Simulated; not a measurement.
LiPH2O4: field gradients at two levels of theory

Cell: a computed structure from the Materials Project (it need not be an observed phase).

Space group Pna2_1 (No. 33); a = 6.3938, b = 7.7020, c = 6.9261 Å.

```
site  Wyckoff  site symmetry       x       y       z
  Li       4a              1  0.0131  0.2728  0.5045
  H5       4a              1  0.0377  0.8600  0.3910
  H9       4a              1  0.9884  0.3877  0.0646
   P       4a              1  0.1987  0.9289  0.6781
 O17       4a              1  0.7273  0.6844  0.8544
 O18       4a              1  0.0769  0.4918  0.0991
 O19       4a              1  0.9313  0.9074  0.2009
 O25       4a              1  0.6059  0.6938  0.5129
```

One atom of each set is listed.

First run. The numbers come from a DFT calculation (PBE, plane waves and PAW, scalar-relativistic, 420 eV cutoff, Γ-centred 3×3×3 k-points, Fermi–Dirac smearing 0.02 eV).

| site | V_zz (10²¹ V/m²) | η |
| --- | --- | --- |
| Li | 0.084 | 0.32 |
| H5 | 1.96 | 0.16 |
| H9 | 2.65 | 0.12 |
| P | -4.40 | 0.76 |
| O17 | 8.60 | 0.18 |
| O18 | -11.40 | 0.97 |
| O19 | 8.79 | 0.36 |
| O25 | 11.23 | 0.90 |

Second run. The same atoms and settings, except that the functional is r2SCAN and the cutoff is 500 eV.

Q: What does the second run give?

A: 

```
site    V_zz     η  change of V_zz
  Li   0.083  0.34            0.00
  H5    1.85  0.17           -0.11
  H9    2.55  0.13           -0.10
   P   -4.64  0.75           -0.24
 O17    8.71  0.17           +0.11
 O18  -11.61  0.97           -0.21
 O19    8.91  0.35           +0.12
 O25   11.43  0.89           +0.20
```

The largest change of V_zz is on P, from -4.40 to -4.64. In per cent, |V_zz| changes by -6 to -4 on H, +5 on P, +1 to +2 on O (all sites that start above 0.5).

With these PAW files V_zz is typically within 2 to 3 % of all-electron values, but misses above 10 % occur on Li.
For the second run: The largest force is 0.6 eV/Å, so the atoms aren't at the calculated equilibrium and relaxing them would move these values.

Of two timed runs behind this (inputs of 32 atoms), the shorter needed 55 s of wall time and the longer 1.8 min, on one thread of Arm Neoverse V1. Launch command: `dft run input.yaml --threads 1 --pin off --max-ram 2560MiB --backend cpu --events-out ev --progress --plain --runs-dir out`. The hosts were shared, and the program was a development build.
